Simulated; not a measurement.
VO2:

```xyz
12
Lattice="5.4365 0.0000 0.0000 0.0000 4.5050 0.0000 -2.0368 0.0000 5.0376" Properties=species:S:1:pos:R:3 pbc="T T T"
V     0.8552    0.0190    1.2351
V     3.5629    2.2715    1.2837
V     2.5445    4.4860    3.8025
V    -0.1632    2.2335    3.7540
O     1.9734    1.3453    0.5085
O     2.4447    3.5978    2.0103
O     1.4263    3.1596    4.5291
O     0.9550    0.9072    3.0274
O    -1.2905    3.5964    4.5386
O     3.6718    1.3439    3.0178
O     4.6902    0.9086    0.4990
O    -0.2721    3.1611    2.0198
```

The cell is a database's computed one.

Base run:

| Item | Value |
| --- | --- |
| Program | unnamed code |
| Functional | PBE |
| Potentials or basis | built-in PAW polarizable |
| Cutoff | 420 eV (not typed: the program's choice for these potentials) |
| k mesh | 5 × 6 × 5 |
| Occupations | fermi-dirac, width 0.05 eV |
| Spin | collinear spin, ferromagnetic start |
| Starting moments | [2.0, 2.0, 2.0, 2.0, 0.0, 0.0, 0.0, 0.0, 0.0, 0.0, 0.0, 0.0] μB |

Its results: band gap on the k mesh none (metal or under the smearing width); pressure -8.2 GPa; net moment 4.00 μB per cell; site moments V +0.85; O -0.06 μB; largest force 0.299 eV/Å.

Problem. The run is repeated on the same cell with these changes: potentials or basis from built-in PAW polarizable to built-in PAW; hubbard terms from none to V d U = 5 eV; hubbard projectors from none to ortho-atomic (the default). What comes out?

Solution. Band gap on the k mesh 1.02 eV; pressure -1.9 GPa; net moment 4.00 μB per cell; site moments V +0.88; O -0.07 μB; largest force 0.088 eV/Å.

Caveats: semilocal functionals often make such compounds metallic where correlation or magnetic order opens a gap, which also shifts bond lengths (some runs); the magnetic or orbital state may not be the lowest (some runs).

Wall times with 12 atoms in the input: PBE band structure, 26 s; PBE+U band structure, 2.6 min. They ran on 2 threads of AMD EPYC 9B45 (Zen 5). Launch command: `dft run input.yaml --threads 2 --pin off --max-ram 5120MiB --backend cpu --events-out ev --progress --plain --runs-dir out`. Each time covers all that its run computed. The hosts were shared, and the program was a development build.
